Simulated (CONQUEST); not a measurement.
# Pd under changes of volume

One of the cells (14.750 Å³/atom); the others are scaled copies at fixed shape and fractional positions:

```
Pd
1.0
     2.75277    0.00000    0.00000
     0.00000    2.75277    0.00000
     0.00000    0.00000    3.89300
Pd
2
Direct
  0.00000 0.00000 0.00000
  0.50000 0.50000 0.50000
```

| Item | Value |
| --- | --- |
| Program | CONQUEST 1.3 |
| Functional | LDA |
| Potentials or basis | PseudoDojo NC LDA, DZP, grid of 32 × 32 × 40 points |
| k mesh | 8 × 8 × 6 |
| Occupations | fermi-dirac, width 0.05 eV |
| Spin | no spin polarisation |

```csv
volume (Å³/atom),energy over the lowest point (meV/atom),pressure (GPa)
13.865,10.89,8.4
14.160,0.68,2.9
14.455,0.00,-2.1
14.750,7.89,-6.2
15.045,?,?
15.340,43.52,-12.9
15.635,70.05,-15.6
```

Question: What does the run at 15.045 Å³/atom give?

Answer: Energy over the lowest point 22.61 meV/atom; pressure -9.6 GPa.

Worked out: A Birch-Murnaghan fit of order 3 (a polynomial in V^(-2/3)) to the other rows has its minimum at 14.33 Å³/atom with B0 = V·E''(V) = 232 GPa and B' = 5.9. It gives 22.59 meV/atom at 15.045 Å³/atom, against the run's 22.61, and -dE/dV = -9.8 GPa, against -9.6.

Energies are extrapolated to zero smearing.

Caveats: the basis of atomic orbitals isn't converged, which shifts pressures, moduli and gaps; the run breaks the cell's symmetry a little.

Time and hardware: 7 timed runs behind this (LDA equation of state) took 46 to 62 s of wall time each (median 50 s), on one thread of Intel Xeon 6975P-C (Granite Rapids). Launch command: `Conquest`. The hosts were shared with other jobs, which can slow a run.
